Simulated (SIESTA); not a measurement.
TiAs: single point with PBEsol

The system is TiAs.

```xyz
4
Lattice="3.6802 0.0000 0.0000 -1.8401 3.1871 0.0000 0.0000 0.0000 6.0237" Properties=species:S:1:pos:R:3 pbc="T T T"
As    0.0000    2.1248    1.5059
As    1.8401    1.0624    4.5178
Ti    0.0000    0.0000    0.0000
Ti    0.0000    0.0000    3.0118
```

The cell is a database's computed one.

```yaml
Program: SIESTA 5.4.2
Task: single point
Functional: PBEsol
Potentials_or_basis: PseudoDojo 0.4 standard (PBEsol files)
Basis: DZP (energy shift 0.003 Ry; two zetas on semicore shells)
Grid_cutoff: 800 Ry
Energy_shift: 0.003 Ry
k_mesh: 8 × 8 × 5
Occupations: fermi-dirac, width 0.05 eV
Spin: no spin polarisation
```

```yaml
Pressure: -1.8 GPa
Band_gap_on_the_k_mesh: none (metal or under the smearing width)
```

Stress tensor (GPa, compression positive):
```
-2.44  0.00  0.00
 0.00 -2.45  0.00
 0.00  0.00 -0.47
```

Levels at points of the mesh, in eV from the Fermi level:
| k point | band 25 | band 26 | band 27 | band 28 | band 29 | band 30 |
| --- | --- | --- | --- | --- | --- | --- |
| (0.00, 0.00, 0.00) | -0.23 | -0.23 | -0.07 | -0.07 | 0.78 | 0.86 |
| (0.50, 0.00, 0.00) | -2.96 | -1.56 | -1.45 | 0.59 | 1.05 | 1.05 |
| (0.00, 0.50, 0.00) | -2.96 | -1.56 | -1.45 | 0.59 | 1.05 | 1.05 |
| (0.50, 0.50, 0.00) | -2.96 | -1.56 | -1.45 | 0.59 | 1.05 | 1.05 |

Run time: 2.1 min on 1 thread of Arm Neoverse V2 (shared host), peak memory 0.5 GiB.

Caveat: the basis of atomic orbitals isn't converged, which shifts pressures, moduli and gaps.
